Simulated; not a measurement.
Crystal: LuAs.

```xyz
2
Lattice="0.0000 2.8382 2.8382 2.8382 0.0000 2.8382 2.8382 2.8382 0.0000" Properties=species:S:1:pos:R:3 pbc="T T T"
Lu    2.8382    2.8382    2.8382
As    0.0000    0.0000    0.0000
```

The cell is a database's computed one.

| Property | Result |
| --- | --- |
| Program | unnamed code |
| Task | relaxation of cell and atoms |
| Functional | BLYP |
| Dispersion | D3(BJ) |
| Potentials or basis | built-in PAW |
| Cutoff | 420 eV (not typed: the program's choice for these potentials) |
| k mesh | 8 × 8 × 8 |
| Occupations | fermi-dirac, width 0.05 eV |
| Spin | no spin polarisation |

At the start: volume 22.86 Å³/atom.

Question: How do energy, volume and symmetry change on relaxing?

Answer: It ends after 4 steps and the volume is 22.15 Å³/atom (-3.1 %); space group Fm-3m (No. 225, to 0.05 Å).

Step by step:
```
step  energy change (eV)  largest force (eV/Å)  volume (Å³)
   1              0.0000                0.0000        45.73
   2             -0.0122                0.0000        44.37
   3             -0.0122                0.0000        44.29
   4             -0.0119                0.0000        44.29
```

Final structure:
```cif
data_structure
_symmetry_space_group_name_H-M 'P 1'
_symmetry_Int_Tables_number 1
_cell_length_a 3.9715
_cell_length_b 3.9715
_cell_length_c 3.9715
_cell_angle_alpha 60.000
_cell_angle_beta 60.000
_cell_angle_gamma 60.000
_cell_volume 44.29
loop_
_atom_site_label
_atom_site_type_symbol
_atom_site_fract_x
_atom_site_fract_y
_atom_site_fract_z
_atom_site_occupancy
Lu1 Lu 0.50000 0.50000 0.50000 1
As1 As 0.00000 0.00000 0.00000 1
```

Caveat: the plane-wave basis is chosen anew once the cell has moved, so the energies of steps on either side of that aren't comparable; the PAW data sets come from PBE, with cores solved anew for the run's functional, which leaves a small shift of forces and pressure.

Time and hardware: the BLYP+D3(BJ) cell relaxation behind this (2 atoms in its input) took 6 s (wall time) on 2 threads of Arm Neoverse V1, with a peak memory of 0.35 GiB. Launch command: `dft run input.yaml --threads 2 --pin off --max-ram 5632MiB --backend cpu --events-out ev --progress --plain --runs-dir out`. The host was shared, and the program was a development build.
